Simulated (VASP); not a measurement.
**HfPbO3 under changes of volume**

One of the cells (13.523 Å³/atom); the others are scaled copies at fixed shape and fractional positions:

```
Pb Hf O
1.0
     4.07398    0.00000    0.00000
     0.00000    4.07398    0.00000
     0.00000    0.00000    4.07398
Pb Hf O
1 1 3
Cartesian
  0.0000 0.0000 0.0000
  2.0370 2.0370 2.0370
  2.0370 2.0370 0.0000
  2.0370 0.0000 2.0370
  0.0000 2.0370 2.0370
```

The cell comes from a database or a generator and needn't be the stable form of this composition.

* Program: VASP 6.6.1
* Functional: LDA
* Potentials or basis: VASP PAW LDA potentials, release 64 (Pb_d, Hf_pv, O)
* Cutoff: 520 eV
* k mesh: 6 × 6 × 6
* Occupations: gaussian, width 0.02 eV
* Spin: no spin polarisation

```tsv
volume (Å³/atom)	energy over the lowest point (meV/atom)	pressure (GPa)	gap on the mesh (eV)
12.982	15.51	8.9	2.38
13.253	4.09	4.3	2.38
13.523	0.00	0.2	2.38
13.794	?	?	?
14.064	10.90	-6.8	2.36
```

Task: What does the run at 13.794 Å³/atom give?

Result: Energy over the lowest point 2.46 meV/atom; pressure -3.5 GPa; gap on the mesh 2.37 eV.

Worked out: A Birch-Murnaghan fit of order 2 (a polynomial in V^(-2/3)) to the other rows has its minimum at 13.55 Å³/atom with B0 = V·E''(V) = 193 GPa. It gives 2.48 meV/atom at 13.794 Å³/atom, against the run's 2.46, and -dE/dV = -3.3 GPa, against -3.5. A straight line through the other rows of the gap, of slope -0.256 eV per unit of ln V, gives 2.37 eV, against the run's 2.37.

Energies are extrapolated to zero smearing.

Caveats: spin-orbit coupling is left out, which as a rule narrows the gap of such compounds by several tenths of an eV.

A mesh can miss the band edges.

Cost: 4 timed runs behind this (LDA equation of state; inputs of 5 atoms) needed 9.9 to 12 s of wall time each, on 2 MPI ranks of Intel Xeon Platinum 8488C (Sapphire Rapids). Launch command: `mpirun -np 2 vasp_std > vasp.out`. The hosts were shared with other jobs, which can slow a run.
